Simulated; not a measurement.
A run of the program is set up as follows.

input.yaml

```yaml
crystal:
  lattice:
    - [0.0, 3.235, 3.235]
    - [3.235, 0.0, 3.235]
    - [3.235, 3.235, 0.0]
  atoms:
    - { symbol: Bi, position: [0.0, 0.0, 0.0] }
    - { symbol: Te, position: [0.5, 0.5, 0.5] }
hamiltonian:
  xc: rpbe
  pseudopotentials: { kind: paw }
  dispersion: d3bj
kpoints:
  mp_grid: { grid: [7, 7, 7] }
scf:
  occupations: { method: fermi_dirac, width: 0.05 }
output:
  forces: true
  stress: true
  eigenvalues: true
relax:
  f_tol: 0.01
  max_steps: 40
  cell: { stress_tol: 0.05 }
```

Potentials or basis: built-in PAW.

Run with:

```sh
$ dft run input.yaml --threads 2 --pin off --max-ram 5632MiB --backend cpu --events-out ev --progress --plain --runs-dir out
```

Task: What does it give for the relaxed volume?

Result: 26.42 Å³/atom.

Task: Estimate the band gap on the k mesh.

Result: None (metal or under the smearing width).

Final structure:
```cif
data_structure
_symmetry_space_group_name_H-M 'P 1'
_symmetry_Int_Tables_number 1
_cell_length_a 4.2121
_cell_length_b 4.2121
_cell_length_c 4.2121
_cell_angle_alpha 60.000
_cell_angle_beta 60.000
_cell_angle_gamma 60.000
_cell_volume 52.84
loop_
_atom_site_label
_atom_site_type_symbol
_atom_site_fract_x
_atom_site_fract_y
_atom_site_fract_z
_atom_site_occupancy
Bi1 Bi 0.00000 0.00000 0.00000 1
Te1 Te 0.50000 0.50000 0.50000 1
```

Caveat: the volume moved by over 15 %; spin-orbit coupling is left out, which moves the levels of the heavy elements; the volume moved by -22 % from the deposited cell, more than functionals usually miss; pairwise dispersion overbinds metals, which lowers pressure and volume; the PAW data sets come from PBE, with cores solved anew for the run's functional, which leaves a small shift of forces and pressure.

Run time: the RPBE+D3(BJ) cell relaxation behind this (2 atoms in its input) needed 5.6 s on 2 threads of Arm Neoverse V2, with a peak memory of 0.35 GiB. The host was shared, and the program was a development build.
